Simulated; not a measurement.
Input and command of a calculation (plane waves; scalar-relativistic PAW potentials unless the input names others):

```yaml
crystal:
  lattice:
    - [4.6665805652, -1.680706815, 0.0010546638]
    - [4.6665805652, 1.680706815, 0.0010546638]
    - [-3.8151533788, 0.0, 6.7721312123]
  atoms:
    - { symbol: Nb, position: [0.1568274714, 0.1568274714, 0.1956157929] }
    - { symbol: Nb, position: [0.8431725286, 0.8431725286, 0.8043842071] }
    - { symbol: As, position: [0.405188396, 0.405188396, 0.1082157618] }
    - { symbol: As, position: [0.594811604, 0.594811604, 0.8917842382] }
    - { symbol: As, position: [0.8588087627, 0.8588087627, 0.4717051598] }
    - { symbol: As, position: [0.1411912373, 0.1411912373, 0.5282948402] }
basis:
  ecutwfc: 420
kpoints:
  mp_grid: { grid: [12, 12, 6] }
hamiltonian:
  xc: pbesol
scf:
  occupations: { method: fermi_dirac, width: 0.15 }
  convergence: { dr2_threshold: 1.0e-14 }
  max_iter: 75
output:
  forces: true
  eigenvalues: true
  stress: true
relax:
  adjacent_minimum: "off"
  f_tol: 0.001
  max_steps: 60
  cell: { stress_tol: 0.01 }
```

```bash
dft run input.yaml --threads 2 --pin off --max-ram 7168MiB --backend cpu --events-out ev --progress --plain --runs-dir out
```

Abridged log:
```
Basis set: ecut = 420 eV, 2091 PW (Γ), exchange–correlation on 72×72×108 points (8 copies of the dense FFT grid, shifted against one another)
Bands: 53, of which v1, the nominal top of the filled ones, is band 43 counted from 1 (42 counted from 0)
Symmetry: 4 space group operations
k-points: 242 of 864
SCF iter   1: F=—  HF=-28246.584255 eV  |F-HF|=—  |Δ(HF+E_count)|=         —  Δρ=5.05e-3  dr2=1.27e-2  ethr=1.77e-3  ⟨swp⟩=6.2  Hψ=47069  notcnv=0
SCF iter   2: F=—  HF=-28246.583662 eV  |F-HF|=—  |Δ(HF+E_count)|=   5.94e-4  Δρ=2.95e-3  dr2=4.78e-3  ethr=1.48e-5  ⟨swp⟩=2.0  Hψ=24706  notcnv=0
SCF iter   3: F=—  HF=-28246.584360 eV  |F-HF|=—  |Δ(HF+E_count)|=   6.99e-4  Δρ=4.78e-4  dr2=2.35e-4  ethr=5.56e-6  ⟨swp⟩=2.0  Hψ=14859  notcnv=0
SCF iter   4: F=—  HF=-28246.584324 eV  |F-HF|=—  |Δ(HF+E_count)|=   3.63e-5  Δρ=1.54e-4  dr2=4.49e-5  ethr=2.73e-7  ⟨swp⟩=2.0  Hψ=22733  notcnv=0
SCF iter   5: F=—  HF=-28246.584315 eV  |F-HF|=—  |Δ(HF+E_count)|=   8.64e-6  Δρ=3.54e-5  dr2=3.65e-6  ethr=5.22e-8  ⟨swp⟩=2.0  Hψ=22725  notcnv=0
SCF iter   6: F=—  HF=-28246.584414 eV  |F-HF|=—  |Δ(HF+E_count)|=   9.82e-5  Δρ=1.09e-5  dr2=3.14e-7  ethr=4.24e-9  ⟨swp⟩=2.0  Hψ=22760  notcnv=0
SCF iter   7: F=—  HF=-28246.584413 eV  |F-HF|=—  |Δ(HF+E_count)|=   1.50e-7  Δρ=2.79e-6  dr2=2.68e-8  ethr=3.65e-10  ⟨swp⟩=2.0  Hψ=22759  notcnv=0
SCF iter   8: F=—  HF=-28246.584413 eV  |F-HF|=—  |Δ(HF+E_count)|=   3.04e-9  Δρ=9.45e-7  dr2=1.09e-9  ethr=3.12e-11  ⟨swp⟩=2.0  Hψ=22757  notcnv=0
   ...
SCF iter   3: F=—  HF=-28246.584501 eV  |F-HF|=—  |Δ(HF+E_count)|=   1.45e-9  Δρ=4.60e-7  dr2=8.55e-12  ethr=8.02e-14 (applied; sched 1.00e-12)  ⟨swp⟩=3.0  Hψ=25137  notcnv=0
SCF iter   4: F=—  HF=-28246.584501 eV  |F-HF|=—  |Δ(HF+E_count)|=  1.96e-10  Δρ=2.37e-8  dr2=2.02e-13  ethr=9.94e-15 (applied; sched 1.00e-12)  ⟨swp⟩=3.0  Hψ=23762  notcnv=0
SCF iter   5: F=—  HF=-28246.584501 eV  |F-HF|=—  |Δ(HF+E_count)|=  7.28e-12  Δρ=7.02e-9  dr2=5.70e-14  ethr=2.35e-16 (applied; sched 1.00e-12)  ⟨swp⟩=2.0  Hψ=20131  notcnv=0
SCF iter   6: F=-28246.584501 eV  HF=-28246.584501 eV  |F-HF|=3.64e-12  |Δ(HF+E_count)|=  3.64e-12  Δρ=2.01e-9  dr2=8.58e-15  ethr=6.63e-17 (applied; sched 1.00e-12)  ⟨swp⟩=2.0  Hψ=22697  notcnv=0
SCF iter   7: F=-28246.584501 eV  HF=-28246.584501 eV  |F-HF|=7.28e-12  |Δ(HF+E_count)|=  3.64e-12  Δρ=1.24e-9  dr2=3.39e-15  ethr=1.16e-17 (applied; sched 1.00e-12)  ⟨swp⟩=2.1  Hψ=19666  notcnv=0
SCF iter   8: F=-28246.584501 eV  HF=-28246.584501 eV  |F-HF|=0.00e0  |Δ(HF+E_count)|=    0.00e0  Δρ=2.70e-10  dr2=1.96e-16  ethr=1.16e-17 (applied; sched 1.00e-12)  ⟨swp⟩=2.4  Hψ=22345  notcnv=0
SCF iter   9: F=-28246.584501 eV  HF=-28246.584501 eV  |F-HF|=0.00e0  |Δ(HF+E_count)|=    0.00e0  Δρ=6.44e-11  dr2=1.17e-17  ethr=1.16e-17 (applied; sched 1.00e-12)  ⟨swp⟩=1.0  Hψ=12826  notcnv=0
SCF iter  10: F=-28246.584501 eV  HF=-28246.584501 eV  |F-HF|=7.28e-12  |Δ(HF+E_count)|=  7.28e-12  Δρ=1.71e-11  dr2=1.17e-18  ethr=1.00e-12  ⟨swp⟩=1.0  Hψ=26620  notcnv=0
SCF 5 converged in 10 iterations: F = -28246.584501 eV  dr2 = 1.17e-18
SCF converged after 10 iterations
Free energy (F): -28246.584501 eV
Harris-Foulkes:  -28246.584501 eV  (|F-HF|=7.28e-12)
Internal energy: -28246.504920 eV  (E = F + TS)
E sigma→0 (E₀):  -28246.544710 eV
Entropy (-TS):   -0.079581 eV (-13.264 meV/atom)
Fermi energy:    14.853926 eV
--- Forces (eV/Å), atoms counted from 1 ---
  atom   1  Nb    -0.00009326     0.00000000    -0.00050868
  atom   2  Nb     0.00009326     0.00000000     0.00050868
  atom   3  As    -0.00002680     0.00000000     0.00001061
  atom   4  As     0.00002680     0.00000000    -0.00001061
  atom   5  As    -0.00061029     0.00000000     0.00014394
  atom   6  As     0.00061029     0.00000000    -0.00014394
--- Stress (GPa, compression-positive) ---
       -0.000983       0.000000       0.000011
        0.000000      -0.000836       0.000000
        0.000011       0.000000      -0.000594
  P = ⅓ Tr σ = -0.0008 GPa (-0.008 kbar)
--- Relaxed structure (4 steps of the walk, 3 accepted, 1 SCFs on fresh bases) ---
  F+E_penalty+E_count = -28246.58450086 eV   max|allowed force component| = 6.103e-4 eV/Å   (the final SCF, on the basis selected at the relaxed cell)
  cell:  # Å, volume = 106.2797 Å³
    - [4.66722515, -1.67992881, 0.00235190]
    - [4.66722515, 1.67992881, 0.00235190]
    - [-3.81379859, 0.0, 6.77559375]
  atoms:
    - { symbol: Nb, position: [0.15688349, 0.15688349, 0.19567629] }
    - { symbol: Nb, position: [0.84311650, 0.84311650, 0.80432370] }
    - { symbol: As, position: [0.40506151, 0.40506151, 0.10815938] }
    - { symbol: As, position: [0.59493848, 0.59493848, 0.89184061] }
    - { symbol: As, position: [0.85867123, 0.85867123, 0.47162801] }
    - { symbol: As, position: [0.14132876, 0.14132876, 0.52837198] }
```

One setting here is needlessly strict: a threshold far tighter than needed (scf.convergence.dr2_threshold: not typed → 1e-14). It leaves the result as it was and can only cost iterations: the run converged in 57 SCF iterations over all its steps (reference: 37) with an energy at zero smearing within 0.01 meV/atom of the reference's, a relaxed volume of 17.71 Å³/atom, pressure 0.00 GPa, largest force 0.001 eV/Å, no gap on the mesh. A reference run from the same start on usual settings converged, and the end of its own relaxation has a relaxed volume of 17.71 Å³/atom, pressure 0.00 GPa, largest force 0.001 eV/Å, no gap on the mesh.

Time: 120 s on 2 threads of Intel(R) Xeon(R) 6975P-C (Granite Rapids) (shared host), peak memory 1.2 GiB.